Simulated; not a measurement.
What does this script print? It uses the Python package of the program (0.2.0).

`drho_li3hg.py`:
```python
# -*- coding: utf-8 -*-
'''Density of Li3Hg less that of its sublattices.'''

import dft as az
import numpy as np

VECTORS = np.array([
    [-2.10244089, 2.10244089, 3.84076898],
    [2.10244089, -2.10244089, 3.84076898],
    [2.10244089, 2.10244089, -3.84076898],
])
SITES = [
    ('Li', (0.75, 0.25, 0.5)),
    ('Li', (0.25, 0.75, 0.5)),
    ('Li', (0.5, 0.5, 0.0)),
    ('Hg', (0.0, 0.0, 0.0)),
]


def crystal_on(cell):
    crystal = az.Crystal(lattice=az.Lattice.of(cell))
    for symbol, position in SITES:
        crystal = crystal.atom(symbol, position)
    return crystal


def main():
    # one cutoff and one grid for all runs, so that the fields can be subtracted
    def solve(crystal):
        return (
            crystal.calculation()
            .functional(az.Functional.PBESOL)
            .occupations('Gaussian')
            .basis(460, grid_basis='typed')
            .kpoints(8, 8, 8)
            .density()
            .run(threads=1)
        )


    whole = solve(crystal_on(VECTORS))
    difference = whole.density().channels[0].density_e_per_ang3.copy()
    binding = whole.report['free_energy_ev']
    for element in ['Li', 'Hg']:
        part = az.Crystal(lattice=az.Lattice.of(VECTORS))
        for symbol, position in SITES:
            if symbol == element:
                part = part.atom(symbol, position)
        alone = solve(part)
        difference -= alone.density().channels[0].density_e_per_ang3
        binding -= alone.report['free_energy_ev']
        print(f'{element} sublattice: {alone.report["n_electrons"]:g} electrons, {alone.report["n_iterations"]} iterations')

    voxel = abs(np.linalg.det(VECTORS)) / difference.size
    print(f'energy of the crystal less its unpolarised sublattices: {binding / len(SITES):.4f} eV/atom')
    print(f'net charge of the difference {difference.sum() * voxel:.5f} e, charge rearranged {0.5 * np.abs(difference).sum() * voxel:.3f} e')
    print(f'extremes {difference.min():.4f} and {difference.max():.4f} e/A^3')
    for (symbol, position) in SITES:
        index = tuple(int(round(p * n)) % n for p, n in zip(position, difference.shape))
        print(f'  change of the pseudo-density at the grid point nearest {symbol}: {difference[index]:+.4f} e/A^3')
    profile = difference.mean(axis=(0, 1))
    print('planar mean along the third vector:', np.round(profile[:: max(len(profile) // 12, 1)], 4))


if __name__ == '__main__':
    main()
```

```console
$ python drho_li3hg.py
Li sublattice: 9 electrons, 6 iterations
Hg sublattice: 20 electrons, 6 iterations
energy of the crystal less its unpolarised sublattices: -0.5947 eV/atom
net charge of the difference -0.00000 e, charge rearranged 0.350 e
extremes -0.2500 and 0.0175 e/A^3
  change of the pseudo-density at the grid point nearest Li: -0.0063 e/A^3
  change of the pseudo-density at the grid point nearest Li: -0.0063 e/A^3
  change of the pseudo-density at the grid point nearest Li: -0.0212 e/A^3
  change of the pseudo-density at the grid point nearest Hg: -0.2500 e/A^3
planar mean along the third vector: [-0.0085 -0.0064 -0.004  -0.0002  0.0042  0.0068  0.0076  0.0068  0.0042
 -0.0002 -0.004  -0.0064]
```

Reading the output:
- Spin-orbit coupling, which matters for elements this heavy, is left out.
- The fields are valence quantities on the plane-wave grid; their values near the nuclei depend on the potentials.
- The structure comes from a database of computed cells and needn't be a stable or known phase.
- Charge moved counts every rearrangement, bonding and polarisation too, and is no transfer between atoms; the bare sublattices are artificial references. Values near the nuclei depend on the potentials.
- It ran for 6.8 s on 1 thread of Arm Neoverse V2 (shared host), peak memory 0.42 GiB.
